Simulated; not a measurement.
# One structure, 3 elements: TiO2, ZrO2, HfO2

Plane-wave DFT with scalar-relativistic PAW potentials, cutoff 500 eV, Γ-centred meshes chosen by cell and gap, Gaussian smearing with energies taken to zero width. Every cell was relaxed (cell and atoms) in a run of its own, within the symmetry of its start. Functional: r2SCAN.

All members share space group I-42d and the same sites; only the element on one set of sites changes (Ti, Zr, Hf). Members needn't be the stable form of their composition. Energies over the elements, where given, are against the elements' standard states in the same functional (H₂, N₂, O₂ and halogens uncorrected, Hg as a solid). The first member:

Space group I-42d (No. 122). a = 5.901 Å, b = 5.901 Å, c = 8.350 Å, α = 90.00°, β = 90.00°, γ = 90.00°
```csv
atom,site,symmetry,x,y,z
Ti,4a,-4..,0.0000,0.0000,0.0000
O,8d,.2.,0.0038,0.2500,0.1250
```

Task: How do size, gap and binding change down the group?

Result:
```csv
compound,V (Å³/atom),a (Å),c (Å),gap on mesh (eV),energy over elements (eV/atom)
TiO2,24.23,5.901,8.350,3.78,-3.195
ZrO2,30.83,6.386,9.072,5.28,-3.354
HfO2,30.00,6.333,8.974,5.13,-3.409
```

Over the series the volume has no steady trend down the group (least for Ti); the gap has no steady trend; binding against the elements strengthens. Hf is no larger than Zr here (30.00 against 30.83 Å³/atom), as one expects from the lanthanide contraction and relativistic shrinking of 6s.

Spin-orbit coupling is left out, which matters for the bands of heavy elements.

Cost: 6 timed runs behind this (inputs of 2 to 6 atoms) took 15 to 80 s of wall time each (median 47 s), on 1 to 4 threads of Intel Xeon Platinum 8488C (Sapphire Rapids) or virtual AMD Turin (Zen 5), where recorded. Launch command of the longest: `dft run input.yaml --threads 1 --pin off --max-ram 2560MiB --backend cpu --events-out ev --progress --plain --runs-dir out`. Some hosts were shared, and the program was a development build.
